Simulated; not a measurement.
# MnHg: do energies and stresses tell the same story?

All numbers below come from DFT PBE, scalar-relativistic, plane waves, PAW.

Plane waves to 420 eV, a k mesh through Γ of 12×12×12 on the computed 2-atom cell and Gaussian smearing (0.10 eV); collinear spin from starting moments 4.3 0 μB.

Relaxed cell: Pm-3m, a = 3.324 Å, b = 3.324 Å, c = 3.324 Å, α = 90.00°, β = 90.00°, γ = 90.00°, 2 atoms in the primitive cell. Whether it is the stable form of this composition wasn't checked.

Energies at zero smearing and pressures from the stress tensor, at volumes with shape and atoms relaxed:
```csv
V (Å³/atom),E − E(first) (meV/atom),P (GPa)
17.266,0.00,4.75
17.817,-12.62,2.42
18.368,-17.32,-0.01
18.919,-13.58,-2.12
19.470,-3.38,-3.79
```

Question: Check P = −dE/dV between neighbouring volumes, and get the bulk modulus from the pressures alone.

Answer: With 1 eV/Å³ = 160.2 GPa:
```tsv
middle V (Å³/atom)	−ΔE/ΔV (GPa)	mean P (GPa)
17.541	3.669	3.587
18.092	1.367	1.209
18.643	-1.088	-1.063
19.194	-2.965	-2.955
```

The two differ by 0.16 GPa at most. The mean of two end pressures misses the average over a step by about ΔV² P″/12, up to 0.04 GPa here; with that taken off 0.17 GPa remains. The stress is the derivative of the free energy, not of the energy at zero smearing, and with free energies 0.07 GPa remains. The largest site moment goes from 3.73 to 4.01 μB along the series, which bends P(V). Around V = 18.368 Å³/atom, the two neighbours give B = −V ΔP/ΔV = 18.368 × 4.54 / 1.102 = 75.7 GPa, against B0 = 74.5 GPa from the Birch–Murnaghan fit of the energies.

Spin-orbit coupling is left out, which matters for the bands of heavy elements. Only parallel moments were tried here.

Only this magnetic start was tried.

Run times: 6 of the runs behind this (inputs of 2 atoms) took 8.8 to 75 s of wall time each (median 9.4 s), on one thread of Arm Neoverse V2 or Intel Xeon at 2.5 GHz (Skylake/Cascade Lake). For example: PBE single point (4 runs), 8.8 to 9.5 s each; PBE cell relaxation, 75 s. Launch command: `dft run input.yaml --threads 1 --pin off --max-ram 2560MiB --backend cpu --events-out ev --progress --plain --runs-dir out`. Each time covers all that its run computed. The hosts were shared, and the program was a development build.
